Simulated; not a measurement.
ZnSe across functionals

```
CELL_PARAMETERS angstrom
0.00000 2.83380 2.83380
2.83380 0.00000 2.83380
2.83380 2.83380 0.00000
ATOMIC_POSITIONS crystal
Zn 0.00000 0.00000 0.00000
Se 0.75000 0.75000 0.75000
```

Atoms are numbered in the order listed.

The cell is COD entry 9008857, as deposited and not checked against the literature; nothing was relaxed.

One fixed cell is solved with several functionals by full-potential LAPW, scalar-relativistically. A positive pressure means that the functional wants a larger cell.

Settings: a Γ-centred 8×8×8 k mesh, Fermi–Dirac smearing of 0.03 eV, basis error target 1 meV/atom, no spin polarisation.

```json
{"setting": "PBE", "P (GPa)": "2.12", "gap over the k mesh and a high-symmetry path (eV)": "1.29", "lowest level at Γ above −25 eV, from the valence-band top or, without a gap, the Fermi level (eV)": "-13.26"}
{"setting": "LDA", "P (GPa)": "-3.37", "gap over the k mesh and a high-symmetry path (eV)": "?", "lowest level at Γ above −25 eV, from the valence-band top or, without a gap, the Fermi level (eV)": "-13.32"}
{"setting": "PBEsol", "P (GPa)": "-1.11", "gap over the k mesh and a high-symmetry path (eV)": "1.17", "lowest level at Γ above −25 eV, from the valence-band top or, without a gap, the Fermi level (eV)": "-13.29"}
{"setting": "r²SCAN", "P (GPa)": "-0.04", "gap over the k mesh and a high-symmetry path (eV)": "?", "lowest level at Γ above −25 eV, from the valence-band top or, without a gap, the Fermi level (eV)": "-13.71"}
```

Question: Give the missing entry: row "r²SCAN", column "gap over the k mesh and a high-symmetry path (eV)".

Answer: 1.87.

Question: Fill in "gap over the k mesh and a high-symmetry path (eV)" for the row "LDA".

Answer: 1.03.

Time and hardware: 4 timed runs behind this (inputs of 2 atoms) took 21 to 39 s of wall time each, on one thread (processor not recorded). Launch command of the longest: `dft run input.yaml --threads 1 --pin off --max-ram 2048MiB --backend cpu --events-out ev --progress --plain --runs-dir out`. The program was a development build.
